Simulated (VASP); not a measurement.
# LiMnO2 (Pmmn) in VASP: single point with PBE+U

Aim: the single point of LiMnO2 with PBE+U.

Everything below comes from runs of VASP 6.6.1. Logs are shortened: lines on timing, memory, paths and dates and some standing lists are left out, and cuts for length are marked.

## Step 1: The crystal as given

The structure is orthorhombic, space group Pmmn (No. 59). The conventional cell has a = 2.836 Å, b = 4.599 Å, c = 5.809 Å, α = 90.00°, β = 90.00°, γ = 90.00°. Around Li (site symmetry mm2) lie 6 O at 2.07 to 2.30 Å. Around Mn (site symmetry mm2) lie 4 O at 1.92 to 1.96 Å. Around O (site symmetry mm2) lie 2 Mn at 1.92 Å and 2 Li at 2.07 Å. O (site symmetry mm2) has 2 Mn at 1.96 Å and 2 Li at 2.18 Å as nearest neighbours.

## Step 2: Single point, PBE+U, collinear spin, typed start

INCAR

```
ALGO     = Normal         # electronic algorithm
EDIFF    = 1E-6           # SCF threshold, eV
ENCUT    = 520            # plane-wave cutoff, eV
GGA      = PE             # functional
ISIF     = 2              # what is computed and relaxed
ISMEAR   = -1             # smearing method
ISPIN    = 2              # spin polarisation
LASPH    = T              # aspherical terms in the spheres
LCHARG   = F              # write CHGCAR
LDAU     = T              # DFT+U
LDAUJ    = 0 0 0        
LDAUL    = -1 2 -1        # shell
LDAUPRINT= 1            
LDAUTYPE = 2            
LDAUU    = 0 1.26 0       # U, eV
LMAXMIX  = 4              # l up to which the mixer works
LORBIT   = 11             # projections on sites
LREAL    = F              # projectors in reciprocal space
LWAVE    = F              # write WAVECAR
MAGMOM   = 0 0 4.5 -4.5 0 0 0 0 # initial moments
NBANDS   = 42             # bands
NELM     = 150            # most SCF steps
PREC     = Accurate       # precision mode
SIGMA    = 0.1            # smearing width, eV
```

KPOINTS

```
k-points
0
Gamma
  6 4 3
```

POSCAR

```
LiMnO2
1.0
    2.8363244000      0.0000000000      0.0000000000
    0.0000000000      4.5991717800      0.0000000000
    0.0000000000      0.0000000000      5.8091077400
Li Mn O
2 2 4
Direct
    0.2500000000      0.2500000000      0.1175829382
    0.7500000000      0.7500000000      0.8824170078
    0.2500000000      0.2500000000      0.6353757645
    0.7500000000      0.7500000000      0.3646242570
    0.2500000000      0.7500000000      0.1415250457
    0.7500000000      0.2500000000      0.8584749769
    0.2500000000      0.7500000000      0.5973046142
    0.7500000000      0.2500000000      0.4026953957
```

Potentials or basis: VASP PAW PBE potentials, release 64 (Li_sv, Mn_pv, O).

Command:

```
$ cat potpaw_PBE.64/Li_sv/POTCAR potpaw_PBE.64/Mn_pv/POTCAR potpaw_PBE.64/O/POTCAR > POTCAR
$ mpirun -np 1 vasp_std > vasp.out
```

OUTCAR:

```text
EDIFF = 1E-6
   ENCUT = 520
   GGA = PE
   ISIF = 2
   ISMEAR = -1
   ISPIN = 2
   LASPH = T
   LORBIT = 11
   LREAL = F
   NELM = 150
   PREC = Accurate

 ion  position               nearest neighbor table
   1  0.250  0.250  0.118-   6 2.07   6 2.07   8 2.18   8 2.18   3 2.80
   2  0.750  0.750  0.882-   5 2.07   5 2.07   7 2.18   7 2.18   4 2.80
   3  0.250  0.250  0.635-   6 1.92   6 1.92   8 1.96   8 1.96   7 2.31   7 2.31   1 2.80   4 3.13
                             4 3.13   4 3.13   4 3.13
   4  0.750  0.750  0.365-   5 1.92   5 1.92   7 1.96   7 1.96   8 2.31   8 2.31   2 2.80   3 3.13
                             3 3.13   3 3.13   3 3.13
   5  0.250  0.750  0.142-   4 1.92   4 1.92   2 2.07   2 2.07
   6  0.750  0.250  0.858-   3 1.92   3 1.92   1 2.07   1 2.07
   7  0.250  0.750  0.597-   4 1.96   4 1.96   2 2.18   2 2.18   3 2.31   3 2.31
   8  0.750  0.250  0.403-   3 1.96   3 1.96   1 2.18   1 2.18   4 2.31   4 2.31

  LATTYP: Found a simple orthorhombic cell.
 ALAT       =     2.8363244000
 B/A-ratio  =     1.6215253023
 C/A-ratio  =     2.0481111893

  Lattice vectors:

 A1 = (   2.8363244000,   0.0000000000,   0.0000000000)
 A2 = (   0.0000000000,   4.5991717800,   0.0000000000)
 A3 = (   0.0000000000,   0.0000000000,   5.8091077400)

Analysis of symmetry for initial positions (statically):
=====================================================================
 Subroutine PRICEL returns:
 Original cell was already a primitive cell.

 Routine SETGRP: Setting up the symmetry group for a
 simple orthorhombic supercell.

 Subroutine GETGRP returns: Found  8 space group operations
 (whereof  2 operations were pure point group operations)
 out of a pool of  8 trial point group operations.

The static configuration has the point symmetry S_2 .
 The point group associated with its full space group is D_2h.

Analysis of symmetry for dynamics (positions and initial velocities):
=====================================================================
 Subroutine PRICEL returns:
 Original cell was already a primitive cell.

 Routine SETGRP: Setting up the symmetry group for a
 simple orthorhombic supercell.

 Subroutine GETGRP returns: Found  8 space group operations
 (whereof  2 operations were pure point group operations)
 out of a pool of  8 trial point group operations.

The dynamic configuration has the point symmetry S_2 .
 The point group associated with its full space group is D_2h.
[... 238 lines left out ...]
  ---------------------------------------------------
  ext. energy  EPLUGINS =         0.00000000
  ---------------------------------------------------
  free energy    TOTEN  =       -55.15541817 eV

  energy without entropy =      -55.15087932  energy(sigma->0) =      -55.15314875

 E-fermi :   5.7306     XC(G=0): -11.1205

 val. band max:        5.2581754396   @ k =   0.1667   0.5000   0.3333
 cond. band min:       6.2361905571   @ k =   0.5000   0.5000   0.3333
 fundamental gap:      0.9780151175
 Fermi energy:         5.7305522950

 spin component 1

 k-point     1 :       0.0000    0.0000    0.0000
  band No.  band energies     occupation
      1     -45.4950      1.00000
      2     -45.4301      1.00000
      3     -45.2219      1.00000
      4     -41.7278      1.00000
      5     -41.6681      1.00000
      6     -40.7986      1.00000
[... 1021 lines left out ...]
     39      16.2043      0.00000
     40      16.4783      0.00000
 Fermi energy:         5.7305522950

 spin component 2

 k-point     1 :       0.0000    0.0000    0.0000
  band No.  band energies     occupation
      1     -45.4950      1.00000
      2     -45.4301      1.00000
      3     -45.2219      1.00000
      4     -41.7278      1.00000
      5     -41.6681      1.00000
      6     -40.7986      1.00000
[... 1021 lines left out ...]
     39      16.2043      0.00000
     40      16.4783      0.00000
 [bands above 40 left out]

------------------------ aborting loop because EDIFF is reached ----------------------------------------

  FORCE on cell =-STRESS in cart. coord.  units (eV):
  Direction    XX          YY          ZZ          XY          YZ          ZX
  --------------------------------------------------------------------------------------
  -------------------------------------------------------------------------------------
  Total        0.0966676      1.3209203     -0.0937341     -0.0000000      0.0000000      0.0000000
  in kB        2.0438379     27.9281545     -1.9818155     -0.0000000      0.0000000      0.0000000
  external PRESSURE =       9.3300590 kB  Pullay stress =       0.0000000 kB

 VOLUME and BASIS-vectors are now :
 -----------------------------------------------------------------------------
  energy-cutoff  :      520.00
  volume of cell :       75.78
      direct lattice vectors                 reciprocal lattice vectors
     2.836324400  0.000000000  0.000000000     0.352568980  0.000000000  0.000000000
     0.000000000  4.599171780  0.000000000     0.000000000  0.217430452  0.000000000
     0.000000000  0.000000000  5.809107740     0.000000000  0.000000000  0.172143476

 POSITION                                       TOTAL-FORCE (eV/Angst)
 -----------------------------------------------------------------------------------
      0.70908      1.14979      0.68305         0.000000      0.000000      0.001983
      2.12724      3.44938      5.12606         0.000000      0.000000     -0.001983
      0.70908      1.14979      3.69097        -0.000000      0.000000     -0.024723
      2.12724      3.44938      2.11814         0.000000      0.000000      0.024723
      0.70908      3.44938      0.82213         0.000000     -0.000000     -0.095735
      2.12724      1.14979      4.98697         0.000000     -0.000000      0.095735
      0.70908      3.44938      3.46981         0.000000      0.000000      0.086825
      2.12724      1.14979      2.33930         0.000000     -0.000000     -0.086825
 -----------------------------------------------------------------------------------
    total drift:                                0.000000      0.000000     -0.000198

  FREE ENERGIE OF THE ION-ELECTRON SYSTEM (eV)
  ---------------------------------------------------
  free  energy   TOTEN  =       -55.1554181713 eV

  energy  without entropy=      -55.1508793221  energy(sigma->0) =      -55.15314875

 total charge

# of ion       s       p       d       tot
------------------------------------------
    1        2.013   0.045   0.000   2.058
    2        2.013   0.045   0.000   2.058
    3        0.301   6.337   4.893  11.532
    4        0.301   6.337   4.893  11.532
    5        1.556   3.472   0.000   5.028
    6        1.556   3.472   0.000   5.028
    7        1.560   3.464   0.000   5.024
    8        1.560   3.464   0.000   5.024
--------------------------------------------------
tot         10.860  26.637   9.787  47.284

 magnetization (x)

# of ion       s       p       d       tot
------------------------------------------
    1        0.000  -0.000   0.000  -0.000
    2       -0.000   0.000   0.000   0.000
    3        0.038   0.030   3.586   3.655
    4       -0.038  -0.030  -3.586  -3.655
    5       -0.000  -0.041   0.000  -0.041
    6        0.000   0.041   0.000   0.041
    7        0.009   0.055   0.000   0.064
    8       -0.009  -0.055   0.000  -0.064
--------------------------------------------------
tot          0.000   0.000   0.000   0.000
```

It took 1.9 min on 1 thread of Intel Xeon Platinum 8488C (Sapphire Rapids), shared host; peak memory 0.28 GiB.

Results:

```
Free energy                                           : -55.1554 eV
Largest force                                         : 0.096 eV/Å
Band gap on the k mesh                                : 0.98 eV, indirect (least direct gap 0.99 eV)
Net moment                                            : 0.00 μB per cell
Site moments                                          : Li -0.00, +0.00; Mn +3.65, -3.65; O -0.04, +0.04, +0.06, -0.06 μB
Valence electrons inside the program's atomic spheres : Li 2.06; Mn 11.53; O 5.03, 5.02
```

Forces in eV/Å, atoms in the order of the input:
```
Li   0.000  0.000  0.002
Li   0.000  0.000 -0.002
Mn   0.000  0.000 -0.025
Mn   0.000  0.000  0.025
O    0.000  0.000 -0.096
O    0.000  0.000  0.096
O    0.000  0.000  0.087
O    0.000  0.000 -0.087
```

Levels at points of the mesh, in eV from the valence-band top:
Spin up:
| k point | band 24 | band 25 | band 26 | band 27 | band 28 | band 29 | band 30 | band 31 | band 32 | band 33 |
| --- | --- | --- | --- | --- | --- | --- | --- | --- | --- | --- |
| (0.00, 0.00, 0.00) | -2.49 | -2.30 | -2.11 | -1.75 | -1.39 | 1.27 | 1.75 | 1.98 | 1.99 | 2.54 |
| (0.50, 0.00, 0.00) | -3.12 | -2.88 | -2.76 | -1.76 | -1.48 | 1.47 | 1.62 | 2.03 | 2.08 | 2.68 |
| (0.00, 0.50, 0.00) | -2.73 | -2.62 | -2.28 | -1.46 | -0.08 | 1.29 | 1.61 | 2.28 | 2.61 | 3.44 |
| (0.50, 0.50, 0.00) | -2.98 | -2.87 | -2.49 | -1.45 | -0.02 | 1.40 | 1.88 | 2.26 | 2.46 | 3.59 |
Spin down:
| k point | band 26 | band 27 | band 28 | band 29 | band 30 | band 31 |
| --- | --- | --- | --- | --- | --- | --- |
| (0.00, 0.00, 0.00) | -2.11 | -1.75 | -1.39 | 1.27 | 1.75 | 1.98 |
| (0.50, 0.00, 0.00) | -2.76 | -1.76 | -1.48 | 1.47 | 1.62 | 2.03 |
| (0.00, 0.50, 0.00) | -2.28 | -1.46 | -0.08 | 1.29 | 1.61 | 2.28 |
| (0.50, 0.50, 0.00) | -2.49 | -1.45 | -0.02 | 1.40 | 1.88 | 2.26 |

Eigenvalues of the final occupation matrices:
```csv
site,spin,trace,eigenvalues
site 3 d,1,4.26,0.45 0.94 0.95 0.96 0.96
site 3 d,2,0.67,0.07 0.08 0.08 0.14 0.30
site 4 d,1,0.67,0.07 0.08 0.08 0.14 0.30
site 4 d,2,4.26,0.45 0.94 0.95 0.96 0.96
```

Caveat: the cutoff is under 1.25 times the usual one of these potentials, so pressure, stress and relaxed cells hold a basis-set (Pulay) error; an odd mesh through Γ misses points on the zone boundary, where band edges often lie.
